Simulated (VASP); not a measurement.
# Settings for AlAs: band structure

AlAs, F-43m (no. 216), 2 atoms in the cell. LAK; PAW potentials As, Al (PBE set). VASP 6.6.1.

Wanted: band energies at the path's corners within 0.1 eV; smallest gap over path and mesh within 0.05 eV.

What the run is for: bands; Route: KPOINTS_OPT.

Caution: the series after EDIFF ran at its loose choice, so their scatter is partly unfinished convergence.

Band energies at the path's corners: the two highest filled and two next bands alone, counted from the valence top.

POSCAR:
```
AlAs
1.0
    0.0000000000      2.8304000000      2.8304000000
    2.8304000000      0.0000000000      2.8304000000
    2.8304000000      2.8304000000      0.0000000000
As Al
1 1
Direct
    0.7500000000      0.7500000000      0.7500000000
    0.0000000000      0.0000000000      0.0000000000
```

The series start from Plane-wave cutoff (eV): 280; k-point mesh: 6 × 6 × 6; Electronic threshold (eV): 1e-6; Precision mode (PREC): Accurate; Bands in all (NBANDS): 16; Aspherical gradient terms in the spheres (LASPH): yes. Each series keeps the choices made before it, and each single choice may use up half of a tolerance.

## Plane-wave cutoff (eV)

| Plane-wave cutoff (eV) | Band energies at the path's corners, largest deviation (eV) | Smallest gap over path and mesh (eV) | Time (s) |
|---|---|---|---|
| 190 | 0.02 | 2.137 | 27 |
| 240 | 0.01 | 2.142 | 33 |
| 280 | 0.00 | 2.146 | 35 |
| 310 | 0.00 | 2.145 | 35 |
| 380 | 0.00 | 2.142 | 74 |
| 480 (reference) | 0.00 | 2.144 | 116 |

Chosen: 190, the loosest value from which every tighter one stays within half of the tolerance.

## k-point mesh

| k-point mesh | Band energies at the path's corners, largest deviation (eV) | Smallest gap over path and mesh (eV) | Time (s) |
|---|---|---|---|
| 2 × 2 × 2 | 0.26 | 1.882 | 22 |
| 3 × 3 × 3 | 0.06 | 2.077 | 22 |
| 4 × 4 × 4 | 0.02 | 2.120 | 24 |
| 5 × 5 × 5 | 0.01 | 2.133 | 28 |
| 6 × 6 × 6 | 0.00 | 2.137 | 27 |
| 7 × 7 × 7 | 0.00 | 2.139 | 26 |
| 9 × 9 × 9 (reference) | 0.00 | 2.139 | 32 |

Chosen: 4 × 4 × 4.

## Electronic threshold (eV)

| Electronic threshold (eV) | Band energies at the path's corners, largest deviation (eV) | Smallest gap over path and mesh (eV) | Time (s) |
|---|---|---|---|
| 0.001 | 0.01 | 2.130 | 10 |
| 0.0001 | 0.01 | 2.130 | 10 |
| 1e-5 | 0.00 | 2.120 | 16 |
| 1e-6 | 0.00 | 2.120 | 17 |
| 1e-7 (reference) | 0.00 | 2.120 | 22 |

Chosen: 0.001.

## Precision mode (PREC)

| Precision mode (PREC) | Band energies at the path's corners, largest deviation (eV) | Smallest gap over path and mesh (eV) | Time (s) |
|---|---|---|---|
| SingleN | 0.05 | 2.077 | 5.7 |
| Normal | 0.00 | 2.126 | 6.0 |
| Accurate (reference) | 0.00 | 2.130 | 10 |

Chosen: Normal.

## Bands in all (NBANDS)

| Bands in all (NBANDS) | Band energies at the path's corners, largest deviation (eV) | Smallest gap over path and mesh (eV) | Time (s) |
|---|---|---|---|
| 6 | 0.04 | 2.118 | 6.2 |
| 7 | 0.04 | 2.113 | 5.1 |
| 8 | 0.03 | 2.119 | 6.5 |
| 10 | 0.04 | 2.123 | 5.2 |
| 16 | 0.03 | 2.126 | 6.0 |
| 26 (reference) | 0.00 | 2.140 | 6.8 |

Chosen: 8.

All of these runs have EDIFF = 0.001, as chosen above, so part of the differences may be unfinished self-consistency or another electronic state.

## Aspherical gradient terms in the spheres (LASPH)

| Aspherical gradient terms in the spheres (LASPH) | Band energies at the path's corners, largest deviation (eV) | Smallest gap over path and mesh (eV) | Time (s) |
|---|---|---|---|
| yes | 0.00 | 2.119 | 6.5 |
| no | 0.01 | 2.113 | 1.7 |

Chosen: no, the fastest of those that stay within half of the tolerance.

## All choices together

| Input | Band energies at the path's corners, largest deviation (eV) | Smallest gap over path and mesh (eV) | Time (s) |
|---|---|---|---|
| the program's defaults (naive) | 0.03 | 2.117 | 6.6 |
| chosen settings | 0.03 | 2.113 | 1.7 |
| reference settings throughout | 0.00 | 2.147 | 412 |

The tolerance is met.

## The input

INCAR:
```
SYSTEM = AlAs
METAGGA = LAK
ISMEAR = 0
SIGMA = 0.03
LWAVE = .FALSE.
LCHARG = .FALSE.
NBANDS = 8
PREC = Normal
LASPH = .FALSE.
LREAL = .FALSE.
ALGO = Normal
EDIFF = 0.001
NELM = 120
GGA_COMPAT = .FALSE.
ENCUT = 190
EFERMI = MIDGAP
LMIXTAU = .TRUE.
```

KPOINTS:
```
Automatic mesh
0
Gamma
  4 4 4
  0 0 0
```

KPOINTS_OPT:
```
path GXWKGLUWLK,UX
5
line-mode
reciprocal
 0.0000000000  0.0000000000  0.0000000000  G
 0.5000000000  0.0000000000  0.5000000000  X

 0.5000000000  0.0000000000  0.5000000000  X
 0.5000000000  0.2500000000  0.7500000000  W

 0.5000000000  0.2500000000  0.7500000000  W
 0.3750000000  0.3750000000  0.7500000000  K

 0.3750000000  0.3750000000  0.7500000000  K
 0.0000000000  0.0000000000  0.0000000000  G

 0.0000000000  0.0000000000  0.0000000000  G
 0.5000000000  0.5000000000  0.5000000000  L

 0.5000000000  0.5000000000  0.5000000000  L
 0.6250000000  0.2500000000  0.6250000000  U

 0.6250000000  0.2500000000  0.6250000000  U
 0.5000000000  0.2500000000  0.7500000000  W

 0.5000000000  0.2500000000  0.7500000000  W
 0.5000000000  0.5000000000  0.5000000000  L

 0.5000000000  0.5000000000  0.5000000000  L
 0.3750000000  0.3750000000  0.7500000000  K

 0.6250000000  0.2500000000  0.6250000000  U
 0.5000000000  0.0000000000  0.5000000000  X
```

Commands:
```
cat potpaw_PBE.64/As/POTCAR potpaw_PBE.64/Al/POTCAR > POTCAR
mpirun -np 1 vasp_std > vasp.out
```

The naive input happens to agree within the tolerance here, in 6.6 s.

Limits: 5 points a segment give these numbers, but are too few to draw the bands.

The chosen input took VASP 6.6.1 1.7 s on 1 core (Intel Xeon 6975P-C (Granite Rapids)), a shared host.

## An input that fails: too few bands

VASP's message: The number of bands is not sufficient to hold all electrons. I am sorry, but this calculation does not make sense. If you want to calculate only selected states, you need to set either EFERMI or EREF. EREF specifies around which energy states are supposed to be calculated. I found NBANDS = 3, NELECT = ….

Changes against the starting input:
```
- NBANDS = 16
- NELM = 120
+ NBANDS = 3
+ NELM = 57
```
